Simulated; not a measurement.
The following input was run with an electronic-structure code.

```yaml
crystal:
  lattice:
    - [1.8105287293, 1.0453092493, 6.2147711549]
    - [-1.8105287293, 1.0453092493, 6.2147711549]
    - [0.0, -2.0906184985, 6.2147711549]
  atoms:
    - { symbol: Zn, position: [0.0, 0.0, 0.0] }
    - { symbol: Cl, position: [0.2588869966, 0.2588869966, 0.2588869966] }
    - { symbol: Cl, position: [0.7411130034, 0.7411130034, 0.7411130034] }
basis:
  ecutwfc: 420
kpoints:
  mp_grid: { grid: [9, 9, 9] }
hamiltonian:
  xc: pbe
  dispersion: d3bj
scf:
  occupations: { method: gaussian, width: 0.02 }
output:
  forces: true
  stress: true
  eigenvalues: true
relax:
  adjacent_minimum: "off"
  f_tol: 0.01
  max_steps: 30
  cell: { stress_tol: 0.1, fix: [volume] }
```

Command:
```bash
dft run input.yaml --threads 1 --pin off --max-ram 2560MiB --backend cpu --events-out ev --progress --plain --runs-dir out
```

Theory: DFT PBE+D3(BJ), scalar-relativistic, plane waves, PAW.

Abridged output (iterations and final results):

```
SCF iter   1: F=—  HF=-5481.918948 eV  |F-HF|=—  |Δ(HF+E_count)|=         —  Δρ=1.05e-3  dr2=5.41e-4  ethr=1.77e-3  ⟨swp⟩=6.1  Hψ=8088  notcnv=0
SCF iter   2: F=—  HF=-5481.918861 eV  |F-HF|=—  |Δ(HF+E_count)|=   8.74e-5  Δρ=5.38e-4  dr2=3.22e-4  ethr=2.08e-6  ⟨swp⟩=2.1  Hψ=3565  notcnv=0
SCF iter   3: F=—  HF=-5481.918764 eV  |F-HF|=—  |Δ(HF+E_count)|=   9.63e-5  Δρ=2.73e-4  dr2=2.65e-5  ethr=1.24e-6  ⟨swp⟩=2.0  Hψ=2380  notcnv=0
SCF iter   4: F=—  HF=-5481.918802 eV  |F-HF|=—  |Δ(HF+E_count)|=   3.73e-5  Δρ=1.07e-4  dr2=1.00e-5  ethr=1.02e-7  ⟨swp⟩=2.0  Hψ=2550  notcnv=0
SCF iter   5: F=—  HF=-5481.918799 eV  |F-HF|=—  |Δ(HF+E_count)|=   2.64e-6  Δρ=3.44e-5  dr2=5.37e-7  ethr=3.86e-8  ⟨swp⟩=2.0  Hψ=1950  notcnv=0
SCF iter   6: F=-5481.918799 eV  HF=-5481.918799 eV  |F-HF|=1.56e-10  |Δ(HF+E_count)|=   3.39e-7  Δρ=4.18e-6  dr2=8.52e-9  ethr=3.85e-10  ⟨swp⟩=6.0  Hψ=7165  notcnv=0
SCF 1 converged in 6 iterations: F = -5481.918799 eV  dr2 = 8.52e-9
relax step   1: F+E_penalty+E_count = -5481.91879939 eV  Δ(F+E_penalty+E_count) = +0.000e0 eV  max|allowed force component| = 2.364e-1 eV/Å  Δτ_max = 0.0000 Å  P = -2.466 GPa  Ω = 70.571 Å³  fix = [volume]  reactions: volume -2.466 GPa (6 SCF iters, dr2 threshold 1.00e-7 eV, accepted)
Initial density: handed on by an earlier stage of this run
Initial wavefunctions: those handed on with the density
SCF iter   1: F=—  HF=-5481.929413 eV  |F-HF|=—  |Δ(HF+E_count)|=         —  Δρ=1.65e-3  dr2=1.67e-3  ethr=6.74e-6  ⟨swp⟩=2.0  Hψ=9195  notcnv=0
SCF iter   2: F=—  HF=-5481.929045 eV  |F-HF|=—  |Δ(HF+E_count)|=   3.68e-4  Δρ=7.03e-4  dr2=3.44e-4  ethr=6.43e-6  ⟨swp⟩=2.0  Hψ=2256  notcnv=0
SCF iter   3: F=—  HF=-5481.928985 eV  |F-HF|=—  |Δ(HF+E_count)|=   6.03e-5  Δρ=4.10e-4  dr2=7.15e-5  ethr=1.32e-6  ⟨swp⟩=2.0  Hψ=2209  notcnv=0
SCF iter   4: F=—  HF=-5481.928982 eV  |F-HF|=—  |Δ(HF+E_count)|=   3.09e-6  Δρ=1.53e-4  dr2=1.04e-5  ethr=2.75e-7  ⟨swp⟩=2.0  Hψ=2380  notcnv=0
SCF iter   5: F=—  HF=-5481.928980 eV  |F-HF|=—  |Δ(HF+E_count)|=   2.44e-6  Δρ=4.60e-5  dr2=5.36e-7  ethr=3.99e-8  ⟨swp⟩=2.0  Hψ=2380  notcnv=0
SCF iter   6: F=-5481.928980 eV  HF=-5481.928980 eV  |F-HF|=5.27e-9  |Δ(HF+E_count)|=   2.81e-7  Δρ=9.82e-6  dr2=2.77e-8  ethr=1.15e-9  ⟨swp⟩=5.0  Hψ=6722  notcnv=0
SCF 2 converged in 6 iterations: F = -5481.928980 eV  dr2 = 2.77e-8
relax step   2: F+E_penalty+E_count = -5481.92897986 eV  Δ(F+E_penalty+E_count) = -1.018e-2 eV  max|allowed force component| = 1.109e-2 eV/Å  Δτ_max = 0.0382 Å  P = -1.309 GPa  Ω = 70.571 Å³  fix = [volume]  reactions: volume -1.309 GPa (6 SCF iters, dr2 threshold 3.00e-7 eV, accepted)
Basis set: ecut = 420 eV, 1347 PW (Γ), FFT grids on a1−a3, a2−a3, a3, exchange–correlation on 50×50×90 points (8 copies of the dense FFT grid, shifted against one another)
SCF iter   1: F=—  HF=-5481.930749 eV  |F-HF|=—  |Δ(HF+E_count)|=         —  Δρ=4.67e-4  dr2=6.39e-5  ethr=2.69e-7  ⟨swp⟩=2.6  Hψ=10120  notcnv=0
SCF iter   2: F=—  HF=-5481.930757 eV  |F-HF|=—  |Δ(HF+E_count)|=   7.89e-6  Δρ=2.41e-4  dr2=1.61e-5  ethr=2.46e-7  ⟨swp⟩=2.1  Hψ=1964  notcnv=0
SCF iter   3: F=—  HF=-5481.930761 eV  |F-HF|=—  |Δ(HF+E_count)|=   3.68e-6  Δρ=1.02e-4  dr2=5.02e-6  ethr=6.20e-8  ⟨swp⟩=2.0  Hψ=2380  notcnv=0
SCF iter   4: F=-5481.930761 eV  HF=-5481.930761 eV  |F-HF|=6.81e-8  |Δ(HF+E_count)|=   3.71e-7  Δρ=1.80e-5  dr2=1.30e-7  ethr=1.15e-9  ⟨swp⟩=3.4  Hψ=6510  notcnv=0
SCF 3 converged in 4 iterations: F = -5481.930761 eV  dr2 = 1.30e-7
relax step   3: F+E_penalty+E_count = -5481.93076100 eV  Δ(F+E_penalty+E_count) = -1.781e-3 eV  max|allowed force component| = 1.545e-2 eV/Å  Δτ_max = 0.0056 Å  P = -1.069 GPa  Ω = 70.571 Å³  energy of the carried Pulay correction = -9.412e-18 eV  fix = [volume]  reactions: volume -1.069 GPa (4 SCF iters, dr2 threshold 3.00e-7 eV, accepted)
Basis set: ecut = 420 eV, 1341 PW (Γ), FFT grids on a1−a3, a2−a3, a3, exchange–correlation on 50×50×90 points (8 copies of the dense FFT grid, shifted against one another)
SCF iter   1: F=—  HF=-5481.931266 eV  |F-HF|=—  |Δ(HF+E_count)|=         —  Δρ=3.66e-4  dr2=6.00e-5  ethr=4.46e-7  ⟨swp⟩=3.0  Hψ=9799  notcnv=0
SCF iter   2: F=—  HF=-5481.931268 eV  |F-HF|=—  |Δ(HF+E_count)|=   1.88e-6  Δρ=1.91e-4  dr2=1.57e-5  ethr=2.31e-7  ⟨swp⟩=2.0  Hψ=1921  notcnv=0
SCF iter   3: F=—  HF=-5481.931268 eV  |F-HF|=—  |Δ(HF+E_count)|=   9.28e-8  Δρ=9.86e-5  dr2=3.42e-6  ethr=6.05e-8  ⟨swp⟩=2.4  Hψ=2242  notcnv=0
SCF iter   4: F=—  HF=-5481.931269 eV  |F-HF|=—  |Δ(HF+E_count)|=   8.14e-7  Δρ=3.57e-5  dr2=4.45e-7  ethr=1.32e-8  ⟨swp⟩=2.1  Hψ=2385  notcnv=0
SCF iter   5: F=-5481.931269 eV  HF=-5481.931269 eV  |F-HF|=1.60e-8  |Δ(HF+E_count)|=   3.45e-8  Δρ=7.60e-6  dr2=2.13e-8  ethr=5.62e-10  ⟨swp⟩=6.0  Hψ=7420  notcnv=0
SCF 4 converged in 5 iterations: F = -5481.931269 eV  dr2 = 2.13e-8
relax step   4: F+E_penalty+E_count = -5481.93126896 eV  Δ(F+E_penalty+E_count) = -5.080e-4 eV  max|allowed force component| = 1.896e-3 eV/Å  Δτ_max = 0.0015 Å  P = -0.970 GPa  Ω = 70.571 Å³  energy of the carried Pulay correction = -1.255e-17 eV  fix = [volume]  reactions: volume -0.970 GPa (5 SCF iters, dr2 threshold 1.46e-7 eV, accepted)
Basis set: ecut = 420 eV, 1341 PW (Γ), FFT grids on a1−a3, a2−a3, a3, exchange–correlation on 48×48×90 points (8 copies of the dense FFT grid, shifted against one another)
Initial wavefunctions: pseudopotential atomic-orbital guess (no wavefunctions were taken with the density)
SCF iter   1: F=—  HF=-5481.930405 eV  |F-HF|=—  |Δ(HF+E_count)|=         —  Δρ=1.55e-4  dr2=4.39e-7  ethr=3.28e-7  ⟨swp⟩=3.0  Hψ=11895  notcnv=0
SCF iter   2: F=—  HF=-5481.931012 eV  |F-HF|=—  |Δ(HF+E_count)|=   6.07e-4  Δρ=7.76e-5  dr2=1.09e-7  ethr=1.69e-9  ⟨swp⟩=2.8  Hψ=2756  notcnv=0
SCF iter   3: F=—  HF=-5481.931243 eV  |F-HF|=—  |Δ(HF+E_count)|=   2.31e-4  Δρ=6.26e-6  dr2=1.78e-8  ethr=4.20e-10  ⟨swp⟩=2.7  Hψ=2670  notcnv=0
SCF iter   4: F=—  HF=-5481.931243 eV  |F-HF|=—  |Δ(HF+E_count)|=   5.93e-7  Δρ=1.92e-6  dr2=1.44e-9  ethr=6.83e-11  ⟨swp⟩=2.0  Hψ=2380  notcnv=0
SCF iter   5: F=-5481.931243 eV  HF=-5481.931243 eV  |F-HF|=1.32e-8  |Δ(HF+E_count)|=   8.19e-8  Δρ=6.83e-7  dr2=9.99e-11  ethr=1.00e-12  ⟨swp⟩=3.0  Hψ=6355  notcnv=0
SCF 5 converged in 5 iterations: F = -5481.931243 eV  dr2 = 9.99e-11
SCF converged after 5 iterations
Free energy (F): -5481.931243 eV
Harris-Foulkes:  -5481.931243 eV  (|F-HF|=1.32e-8)
Internal energy: -5481.931243 eV  (E = F + TS)
E sigma→0 (E₀):  -5481.931243 eV
Fermi energy:    4.123428 eV
--- Per-component energies (eV) ---
  E_band       = -67.039718
  E_kinetic    = 452.311565
  E_local      = -3025.998320  (includes V_loc(G=0)·N_el)
  E_nonlocal   = 676.591393
  E_hartree    = 1261.792366
  E_xc         = -349.641421
  E_vxc        = -293.779936  (∫ρ·V_xc dr)
  E_paw        = -3151.751915  (= ΣΔE_a)
  E_vpaw       = -399.749177  (= ΣTr[D̂ρ^β])
  E_aug_tail   = -0.000176  (compensation charges beyond the density's cutoff)
  E_ewald      = -1344.591261
  E_disp       = -0.643474  (pairwise vdW)
  E_smearing   =  0.000000  (= −TS)
--- Forces (eV/Å), atoms counted from 1 ---
  atom   1  Zn     0.00000000     0.00000000     0.00000000
  atom   2  Cl     0.00000000     0.00000000     0.00185047
  atom   3  Cl     0.00000000     0.00000000    -0.00185047
--- Stress (GPa, compression-positive) ---
       -0.979906       0.000000       0.000000
        0.000000      -0.979906       0.000000
        0.000000       0.000000      -0.947253
  P = ⅓ Tr σ = -0.9690 GPa (-9.690 kbar)
--- Band table (eV; the first three rows and the last of 85) ---
  k-point 0: bands = ["-12.1267", "-11.2687", "-2.9668", "-2.9668", "-2.9560", "-2.5447", "-2.5447", "-1.1745", "1.5944", "1.5944", "1.6123", "1.9855", "1.9855", "6.2253", "8.6107", "11.1828", "11.1828"]
  k-point 1: bands = ["-12.0486", "-11.2416", "-2.9616", "-2.9471", "-2.9002", "-2.5611", "-2.5497", "-1.1825", "1.1013", "1.4328", "1.6248", "1.6697", "1.9895", "6.6719", "9.1047", "10.4313", "11.4120"]
  k-point 2: bands = ["-11.8359", "-11.1765", "-2.9361", "-2.9062", "-2.7629", "-2.6196", "-2.5476", "-1.2552", "0.2260", "0.9545", "1.0804", "1.6645", "1.9583", "7.2843", "9.4941", "10.6104", "11.8725"]
  k-point 84: bands = ["-12.0038", "-11.3023", "-2.9663", "-2.9460", "-2.8453", "-2.5612", "-2.5497", "-0.9418", "0.9732", "1.1896", "1.4032", "1.7164", "2.0190", "7.2279", "9.0756", "10.9551", "11.4133"]
--- Relaxed structure (4 steps of the walk, 4 accepted, 1 SCFs on fresh bases) ---
  F+E_penalty+E_count = -5481.93124341 eV   max|allowed force component| = 1.850e-3 eV/Å   (the final SCF, on the basis selected at the relaxed cell)
  cell:  # Å, volume = 70.5711 Å³
    - [1.79203380, 1.03463119, 6.34371388]
    - [-1.79203380, 1.03463119, 6.34371388]
    - [0.0, -2.06926239, 6.34371388]
  atoms:
    - { symbol: Zn, position: [0.0, 0.0, 0.0] }
    - { symbol: Cl, position: [0.26131624, 0.26131624, 0.26131624] }
    - { symbol: Cl, position: [0.73868375, 0.73868375, 0.73868375] }
```

The relaxation met its thresholds.

The run took 33 s on 1 thread of Arm Neoverse V1 (shared host), peak memory 0.39 GiB.